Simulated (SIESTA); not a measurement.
MnSe under changes of volume

One of the cells (24.642 Å³/atom); the others are scaled copies at fixed shape and fractional positions:

```
Se Mn
1.0
     0.00000    2.91000    2.91000
     2.91000    0.00000    2.91000
     2.91000    2.91000    0.00000
Se Mn
1 1
Direct
  0.75000 0.75000 0.75000
  0.00000 0.00000 0.00000
```

```yaml
Program: SIESTA 5.4.2
Functional: PBEsol
Potentials_or_basis: PseudoDojo 0.4 standard (PBEsol files)
Basis: DZP (energy shift 0.003 Ry; two zetas on semicore shells)
Grid_cutoff: 800 Ry
Energy_shift: 0.003 Ry
k_mesh: 6 × 6 × 6
Occupations: fermi-dirac, width 0.05 eV
Spin: collinear spin, ferromagnetic start
Starting_moments: "[0.0, 4.0] μB"
```

```csv
volume (Å³/atom),energy over the lowest point (meV/atom),pressure (GPa),moment (μB per cell)
23.164,17.27,3.2,4.74
23.656,8.96,2.2,4.80
24.149,?,?,?
24.642,0.53,0.4,4.92
25.135,0.00,-0.5,4.96
25.628,2.50,-1.4,4.97
26.121,7.94,-2.3,4.98
```

Question: What does the run at 24.149 Å³/atom give?

Answer: Energy over the lowest point 3.52 meV/atom; pressure 1.3 GPa; moment 4.86 μB per cell.

Worked out: A Birch-Murnaghan fit of order 3 (a polynomial in V^(-2/3)) to the other rows has its minimum at 24.94 Å³/atom with B0 = V·E''(V) = 46 GPa (rough, since the energies scatter). It gives 3.40 meV/atom at 24.149 Å³/atom, against the run's 3.52, and -dE/dV = 1.4 GPa, against 1.3. A parabola through the other rows of the moment, of slope 0.111 μB per Å³/atom there, gives 4.87 μB, against the run's 4.86.

Energies are extrapolated to zero smearing.

Caveats: short orbitals over semicore shells can move pressures by several GPa; the basis of atomic orbitals isn't converged, which shifts pressures, moduli and gaps; a cell with one magnetic atom can't hold antiferromagnetic order, which such compounds often take.

Cost: 7 timed runs behind this (PBEsol single point; inputs of 2 atoms) took 36 to 41 s of wall time each (median 39 s), on one thread of Arm Neoverse V2. Launch command of the longest: `siesta MnSe.fdf > MnSe.out 2>&1`. The hosts were shared, so the times are rough.
